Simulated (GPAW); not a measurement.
FeCu:

```
Cu Fe
1.0
     1.43827   -1.98793    0.00000
     1.43827    1.98793    0.00000
     0.00000    0.00000    4.13814
Cu Fe
1 1
Direct
  0.50000 0.50000 0.50000
  0.00000 0.00000 0.00000
```

The cell comes from a database or a generator and needn't be the stable form of this composition.

Base run:

| Property | Result |
| --- | --- |
| Program | GPAW 26.7.0 |
| Functional | PBEsol |
| Potentials or basis | PAW data sets generated in the run's folder for this functional |
| Cutoff | 600 eV |
| Basis | pw |
| k mesh | 8 × 8 × 5 |
| Occupations | fermi-dirac, width 0.05 eV |
| Spin | collinear spin, ferromagnetic start |
| Starting moments | [0.6, 3.0] μB |

Its results: pressure -5.1 GPa; net moment 2.60 μB per cell; site moments Cu +0.08; Fe +2.51 μB.

Question: After a change of settings the same cell gave: pressure 9.1 GPa; net moment 2.53 μB per cell; site moments Cu +0.07; Fe +2.47 μB. Which change was it?
A. functional from PBEsol to BLYP
B. functional from PBEsol to revPBE; potentials or basis from PAW data sets generated in the run's folder for this functional to the program's PAW data sets (release 1.2.1) made for this functional
C. functional from PBEsol to LDA; potentials or basis from PAW data sets generated in the run's folder for this functional to the program's PAW data sets (release 1.2.1) made for this functional

Answer: A.

BLYP binds less tightly than PBEsol, so the same cell stands under more pressure.

Caveats: with these Cu and Au data sets, volumes or pressures lay over 1.5 % or 2 GPa off other programs in two to four cells of ten.

Runs at the PBE level aren't shown here.

Timing: 5 timed runs behind this (inputs of 2 atoms) took 1.7 to 1.8 min of wall time each (median 1.7 min), on one thread of Arm Neoverse V1. Among them: revPBE band structure, 1.7 min; LDA band structure, 1.7 min; PBEsol band structure, 1.8 min; BLYP band structure, 1.8 min. Each time covers all that its run computed. The hosts were shared with other jobs, which can slow a run.
